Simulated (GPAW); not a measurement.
# SiRu (Pm-3m) in GPAW: settings compared

Aim: see how the results for SiRu move with the level of theory and the settings. Levels: LDA, r2SCAN. Tasks: equation of state.

All numbers are computed with GPAW 26.7.0; they aren't measurements. Logs are shortened: lines on timing, memory, paths and dates and some standing lists are left out, and cuts for length are marked. The log counts tension as positive stress, the text compression.

## 1. The crystal as given

The structure is cubic, space group Pm-3m (No. 221). Conventional cell: a = 2.916 Å, b = 2.916 Å, c = 2.916 Å, α = 90.00°, β = 90.00°, γ = 90.00°. Ru (site symmetry m-3m) is surrounded by 8 Si at 2.53 Å. Around Si (site symmetry m-3m) lie 8 Ru at 2.53 Å.

The cell comes from a database or a generator and needn't be the stable form of this composition.

## 2. Equation of state, LDA

The input, run.py:

```python
from ase import Atoms
from ase.eos import EquationOfState
from ase.io import Trajectory
from ase.units import GPa
from gpaw import GPAW, PW

atoms = Atoms(['Ru', 'Si'],
              cell=[[2.91612407, 0.0, 0.0],
                    [0.0, 2.91612407, 0.0],
                    [0.0, 0.0, 2.91612407]],
              scaled_positions=[[0.0, 0.0, 0.0],
                                [0.5, 0.5, 0.5]],
              pbc=True)

traj = Trajectory('eos.traj', 'w')
volumes, energies = [], []
for x in [0.94, 0.96, 0.98, 1.0, 1.02, 1.04, 1.06]:
    a = atoms.copy()
    a.set_cell(atoms.cell * x**(1 / 3), scale_atoms=True)
    calc = GPAW(mode=PW(600),
                xc='LDA',
                kpts={'size': (9, 9, 9), 'gamma': True},
                occupations={'name': 'fermi-dirac', 'width': 0.05},
                nbands=20,
                convergence={'density': 1e-05, 'energy': 1e-05},
                maxiter=150,
                txt=f'eos-{x:.2f}.txt')
    a.calc = calc
    energies.append(a.get_potential_energy(force_consistent=True))
    volumes.append(a.get_volume())
    p = -a.get_stress()[:3].mean() / GPa
    calc.write(f'eos-{x:.2f}.gpw')
    traj.write(a)
    print(f'{x:.2f} {volumes[-1]:10.4f} A^3 {energies[-1]:14.6f} eV {p:9.3f} GPa', flush=True)

v0, e0, B = EquationOfState(volumes, energies, eos='birchmurnaghan').fit()
print(f'V0 = {v0:.4f} A^3, E0 = {e0:.6f} eV, B0 = {B / GPa:.2f} GPa')
```

Potentials or basis: the program's PAW data sets (release 1.2.1) made for this functional, pw.

Launch:

```
> OMP_NUM_THREADS=1 python run.py
```

Output:

```text
__  _  _
 | _ |_)|_||  |
 |__||  | ||/\| - 26.7.0

Input parameters:
  mode=PW(ecut=600.0),
  convergence={'density': 1e-05, 'energy': 1e-05},
  kpts=MonkhorstPack(size=(9, 9, 9), gamma=True),
  maxiter=150,
  nbands=20,
  occupations=Occupations(name='fermi-dirac', width=0.05),
  xc=XC(name='LDA')

Diagonalizing LCAO Hamiltonian
Converting LCAO to pw mode
   .------.
  /|      |
 * |      |
 | |  Si  |
 | .------.
 |/      /
 Ru-----*

Atoms  # Å, Bohr magnetons
|   | symbol |        x |        y |        z |    initial magnetic moments |
|---|--------|----------|----------|----------|-----------------------------|
| 0 |     Ru | 0.000000 | 0.000000 | 0.000000 | ( 0.0000,  0.0000,  0.0000) |
| 1 |     Si | 1.428297 | 1.428297 | 1.428297 | ( 0.0000,  0.0000,  0.0000) |

Unit cell  # Å
| periodic |        x |        y |        z |  lengths |    angles |
|----------|----------|----------|----------|----------|-----------|
|      yes | 2.856595 | 0.000000 | 0.000000 | 2.856595 | 90.000000 |
|      yes | 0.000000 | 2.856595 | 0.000000 | 2.856595 | 90.000000 |
|      yes | 0.000000 | 0.000000 | 2.856595 | 2.856595 | 90.000000 |

Number of symmetries: 48
Symmetry operations  # r_c * U_cc + t_c -> r_c
|    | kind |            matrix            |
|----|------|------------------------------|
|  0 |  E   |  1, 0, 0,  0, 1, 0,  0, 0, 1 |
|  1 |  σ   |  1, 0, 0,  0, 1, 0,  0, 0,-1 |
|  2 |  σ   |  1, 0, 0,  0, 0, 1,  0, 1, 0 |
|  3 |  C4  |  1, 0, 0,  0, 0, 1,  0,-1, 0 |
|  4 |  C4  |  1, 0, 0,  0, 0,-1,  0, 1, 0 |
|  5 |  σ   |  1, 0, 0,  0, 0,-1,  0,-1, 0 |
|  6 |  σ   |  1, 0, 0,  0,-1, 0,  0, 0, 1 |
|  7 |  C2  |  1, 0, 0,  0,-1, 0,  0, 0,-1 |
|  8 |  σ   |  0, 1, 0,  1, 0, 0,  0, 0, 1 |
|  9 |  C2  |  0, 1, 0,  1, 0, 0,  0, 0,-1 |
| 10 |  C3  |  0, 1, 0,  0, 0, 1,  1, 0, 0 |
| 11 |  S6  |  0, 1, 0,  0, 0, 1, -1, 0, 0 |
| 12 |  S6  |  0, 1, 0,  0, 0,-1,  1, 0, 0 |
| 13 |  C3  |  0, 1, 0,  0, 0,-1, -1, 0, 0 |
| 14 |  C4  |  0, 1, 0, -1, 0, 0,  0, 0, 1 |
| 15 |  S4  |  0, 1, 0, -1, 0, 0,  0, 0,-1 |
| 16 |  C3  |  0, 0, 1,  1, 0, 0,  0, 1, 0 |
| 17 |  S6  |  0, 0, 1,  1, 0, 0,  0,-1, 0 |
| 18 |  σ   |  0, 0, 1,  0, 1, 0,  1, 0, 0 |
| 19 |  C4  |  0, 0, 1,  0, 1, 0, -1, 0, 0 |
| 20 |  C2  |  0, 0, 1,  0,-1, 0,  1, 0, 0 |
| 21 |  S4  |  0, 0, 1,  0,-1, 0, -1, 0, 0 |
| 22 |  S6  |  0, 0, 1, -1, 0, 0,  0, 1, 0 |
| 23 |  C3  |  0, 0, 1, -1, 0, 0,  0,-1, 0 |
| 24 |  S6  |  0, 0,-1,  1, 0, 0,  0, 1, 0 |
| 25 |  C3  |  0, 0,-1,  1, 0, 0,  0,-1, 0 |
| 26 |  C4  |  0, 0,-1,  0, 1, 0,  1, 0, 0 |
| 27 |  σ   |  0, 0,-1,  0, 1, 0, -1, 0, 0 |
| 28 |  S4  |  0, 0,-1,  0,-1, 0,  1, 0, 0 |
| 29 |  C2  |  0, 0,-1,  0,-1, 0, -1, 0, 0 |
| 30 |  C3  |  0, 0,-1, -1, 0, 0,  0, 1, 0 |
| 31 |  S6  |  0, 0,-1, -1, 0, 0,  0,-1, 0 |
| 32 |  C4  |  0,-1, 0,  1, 0, 0,  0, 0, 1 |
| 33 |  S4  |  0,-1, 0,  1, 0, 0,  0, 0,-1 |
| 34 |  S6  |  0,-1, 0,  0, 0, 1,  1, 0, 0 |
| 35 |  C3  |  0,-1, 0,  0, 0, 1, -1, 0, 0 |
| 36 |  C3  |  0,-1, 0,  0, 0,-1,  1, 0, 0 |
| 37 |  S6  |  0,-1, 0,  0, 0,-1, -1, 0, 0 |
| 38 |  σ   |  0,-1, 0, -1, 0, 0,  0, 0, 1 |
| 39 |  C2  |  0,-1, 0, -1, 0, 0,  0, 0,-1 |
| 40 |  σ   | -1, 0, 0,  0, 1, 0,  0, 0, 1 |
| 41 |  C2  | -1, 0, 0,  0, 1, 0,  0, 0,-1 |
| 42 |  C2  | -1, 0, 0,  0, 0, 1,  0, 1, 0 |
| 43 |  S4  | -1, 0, 0,  0, 0, 1,  0,-1, 0 |
| 44 |  S4  | -1, 0, 0,  0, 0,-1,  0, 1, 0 |
| 45 |  C2  | -1, 0, 0,  0, 0,-1,  0,-1, 0 |
| 46 |  C2  | -1, 0, 0,  0,-1, 0,  0, 0, 1 |
| 47 |  i   | -1, 0, 0,  0,-1, 0,  0, 0,-1 |

BZ-sampling:
  Number of BZ points: 729
  Number of IBZ points: 35

  Monkhorst-Pack size: [9, 9, 9]
  Monkhorst-Pack shift: [0, 0, 0]

K-points  # in reciprocal-cell coordinates
|     |                                coordinates |     weight |
|-----|--------------------------------------------|------------|
|   0 | (  0.00000000,   0.00000000,   0.00000000) | 0.00137174 |
|   1 | (  0.11111111,   0.00000000,   0.00000000) | 0.00823045 |
|   2 | (  0.11111111,   0.11111111,   0.00000000) | 0.01646091 |
|   3 | (  0.11111111,   0.11111111,   0.11111111) | 0.01097394 |
|   4 | (  0.22222222,   0.00000000,   0.00000000) | 0.00823045 |
|   5 | (  0.22222222,   0.11111111,   0.00000000) | 0.03292181 |
|   6 | (  0.22222222,   0.11111111,   0.11111111) | 0.03292181 |
|   7 | (  0.22222222,   0.22222222,   0.00000000) | 0.01646091 |
|   8 | (  0.22222222,   0.22222222,   0.11111111) | 0.03292181 |
|   9 | (  0.22222222,   0.22222222,   0.22222222) | 0.01097394 |
| ... |                                            |            |
|  34 | (  0.44444444,   0.44444444,   0.44444444) | 0.01097394 |

Plane wave coefficients: 792
Cutoff: 600.0 eV

Spin-components: 1 (collinear spins)
Bands:           20
Projectors:      11
Spin-degeneracy: 2
Datatype:        complex128

Parallelization:
  kpt:    1
  domain: 1
  band:   1

Density:
  Valence electrons: 20.0
  Components: 1
  Grid points: [18 18 18]
  Charge: 0.0  # |e|

Potential:
  Grid points: [18 18 18]

species:
  Ru:
    name:    Ruthenium
    Z:       44.0
    valence: 16
    core:    28
    charge:  0.0  # [|e|]
    compensation charges:
      type: gauss
      rc: 0.39  # [Å]
      lmax: 2
    cutoffs:
      filter: 2.16  # [Å]
      core: 1.30  # [Å]
    projectors
    | kind |    occ | energy [eV] | rcut [Å] |
    |------|--------|-------------|----------|
    |   4s |  2.000 |     -76.385 |    1.281 |
    |   5s |  1.000 |      -4.507 |    1.281 |
    |   4p |  6.000 |     -46.536 |    1.286 |
    |   5p |  0.000 |      -1.033 |    1.286 |
    |   4d |  7.000 |      -5.402 |    1.254 |
    |    d |        |      21.810 |    1.254 |

    Using partial waves for Ru as LCAO basis

  Si:
    name:    Silicon
    Z:       14.0
    valence: 4
    core:    10
    charge:  0.0  # [|e|]
    compensation charges:
      type: gauss
      rc: 0.33  # [Å]
      lmax: 2
    cutoffs:
      filter: 1.86  # [Å]
      core: 2.06  # [Å]
    projectors
    | kind |    occ | energy [eV] | rcut [Å] |
    |------|--------|-------------|----------|
    |   3s |  2.000 |     -10.878 |    1.058 |
    |   3p |  2.000 |      -4.162 |    1.058 |
    |    s |        |      16.334 |    1.058 |
    |    p |        |      23.049 |    1.058 |
    |    d |        |       0.000 |    1.058 |

    Using partial waves for Si as LCAO basis

Reference energy: -130982.128138  # eV

eigensolver:
  PPCG
  Converge bands: occupied
  niter=2

density mixing:
  MSR1-Mixer
  Pratt-step length: 0.05
  Maximum mixing coefficient: 0.75
  Old densities: 10
  SVD Regularization: 0.005
  Good broyden scale: 1.0
  Trust region scale: 1.0
  Backstep threshold: 4.0
  History deletion threshold: 6.0
  Fourier metric: weight=20.0, sigma=0.015

occupation numbers:
  Fermi-Dirac:
    width: 0.0500  # eV

poisson solver:
  ecut: 4800.0  # eV

xc functional:
  name: None

convergence criteria:
- Maximum integral of absolute [dens]ity change: 1e-05 electrons / valence electron
- Maximum [total energy] change in last 3 cyles: 1e-05 eV / valence electron
- Maximum integral of absolute [eigenst]ate change: 4e-08 eV^2 / valence electron
maximum number of iterations: 150

SCF iterations
|iter     | |      energy | eigst |  dens |
|---------|-|-------------|-------|-------|
|iter:   1| |  -19.126868 | +0.52 |       |
|iter:   2| |  -18.847538 | -2.48 | -1.06 |
|iter:   3| |  -18.248383 | -1.81 | -1.13 |
|iter:   4| |  -18.228538 | -3.50 | -1.71 |
|iter:   5| |  -18.223473 | -3.72 | -1.98 |
|iter:   6| |  -18.223544 | -4.95 | -2.73 |
|iter:   7| |  -18.223557c| -6.16 | -3.45 |
|iter:   8| |  -18.223559c| -8.13c| -4.16 |
|iter:   9| |  -18.223560c| -7.85c| -4.68 |
|iter:  10| |  -18.223560c| -8.90c| -6.00c|

Converged in 10 steps
Energy contributions relative to reference atoms: (reference = -130982.128138)

Energy contributions:
  Kinetic:          16.779109
  Coulomb:         -14.612180
  Zero:             -0.334549
  External:          0.000000
  Xc:              -20.054076
  Entropy:          -0.003728
  Spinorbit:         0.000000
  ----------------------------
  Free energy:     -18.225424
  Extrapolated:    -18.223560

dipole moment: (-9.961393, -9.961393, -9.961393)  # |e|*Ang

Fermi level: 14.241
Eigenvalues  # (at kpt = [0.000, 0.000, 0.000])
| band index |      eig [eV] | occ [0-2] |
|------------|---------------|-----------|
|          0 |       -58.674 |     2.000 |
|        ... |               |           |
|          2 |       -28.692 |     2.000 |
|          3 |       -28.692 |     2.000 |
|          4 |         0.491 |     2.000 |
|          5 |         8.543 |     2.000 |
|          6 |         8.543 |     2.000 |
|          7 |        13.213 |     2.000 |
|          8 |        13.213 |     2.000 |
|          9 |        13.213 |     2.000 |
|         10 |        16.938 |     0.000 |
|         11 |        16.938 |     0.000 |
|         12 |        16.938 |     0.000 |
|         13 |        23.851 |     0.000 |
|         14 |        23.851 |     0.000 |
|         15 |        26.621 |     0.000 |
|         16 |        33.899 |     0.000 |
|         17 |        33.900 |     0.000 |
|        ... |               |           |
|         19 |        34.120 |     0.000 |

No gap
No difference between direct/indirect transitions

Stress tensor  # eV/Ang^3
|         x |         y |         z |
|-----------|-----------|-----------|
| -0.084907 |  0.000000 |  0.000000 |
|  0.000000 | -0.084907 |  0.000000 |
|  0.000000 |  0.000000 | -0.084907 |

# Writing to eos-0.94.gpw (mode='')
```

It took 78 s on 1 thread of Arm Neoverse V2, shared host; peak memory 0.18 GiB.

What came out:

```
Equilibrium volume                      : 12.17 Å³/atom
Bulk modulus                            : 289 GPa
Pressure derivative of the bulk modulus : 4.5
```

Energy against volume, from the lowest point:
```tsv
volume (Å³/atom)	energy (meV/atom)
11.655	21.51
11.903	5.63
12.151	0.00
12.399	3.59
12.647	15.43
12.895	34.60
13.143	60.31
```

## 3. Equation of state, r2SCAN

run.py, as its differences from that of step 2:

```diff
@@ -20,3 +20,3 @@
     calc = GPAW(mode=PW(600),
-                xc='LDA',
+                xc='MGGA_X_R2SCAN+MGGA_C_R2SCAN',
                 kpts={'size': (9, 9, 9), 'gamma': True},
```

Potentials or basis: GPAW PAW data sets (gpaw-data 1.2.1), pw.

Launch:

```
> OMP_NUM_THREADS=1 python run.py
```

It took 3.8 min on 1 thread of Arm Neoverse V2, shared host; peak memory 0.79 GiB.

The run converged. Its results:

* Equilibrium volume: 12.50 Å³/atom (rough: see the caveat)
* Bulk modulus: 274 GPa (rough)

Energy against volume, from the lowest point:
| volume (Å³/atom) | energy (meV/atom) |
| --- | --- |
| 11.655 | 54.76 |
| 11.903 | 26.07 |
| 12.151 | 8.18 |
| 12.399 | 0.00 |
| 12.647 | 0.59 |
| 12.895 | 9.16 |
| 13.143 | 24.88 |

Caveat: the PAW data sets were made with another functional, which shifts forces and pressure a little.
